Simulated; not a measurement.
Crystal: Cr.

```xyz
2
Lattice="2.7140 0.0000 0.0000 -1.3570 2.3504 0.0000 0.0000 0.0000 4.4100" Properties=species:S:1:pos:R:3 pbc="T T T"
Cr    1.3570    0.7835    3.3075
Cr    0.0000    1.5669    1.1025
```

This isn't the form of Cr at room conditions, which is bcc.

Base run:

```yaml
Program: an electronic-structure code
Functional: PBE
Potentials_or_basis: built-in PAW
Cutoff: "420 eV (not typed: the program's choice for these potentials)"
k_mesh: 9 × 9 × 5
Occupations: fermi-dirac, width 0.05 eV
Spin: collinear spin, ferromagnetic start
Starting_moments: "[4.5, 4.5] μB"
Fixed_moment: 9 μB
```

Its results: pressure 51.1 GPa; site moments Cr +3.92 μB.

Task: The run is repeated on the same cell with these changes: fixed moment from 9 μB to 4.5 μB; moments at the start from [4.5, 4.5] to [2.25, 2.25]. What comes out?

Result: Pressure -9.1 GPa; site moments Cr +2.07 μB.

Caveats: the total moment is fixed, so each spin has its own Fermi level; the thresholds are loose for stress; the pressure on the cell as given is tens of GPa (some runs).

Of two timed runs behind this (PBE single point; inputs of 2 atoms), the shorter needed 1.2 s of wall time and the longer 1.7 s, on 2 threads of Arm Neoverse V2. The hosts were shared with other jobs. The program was a development build.
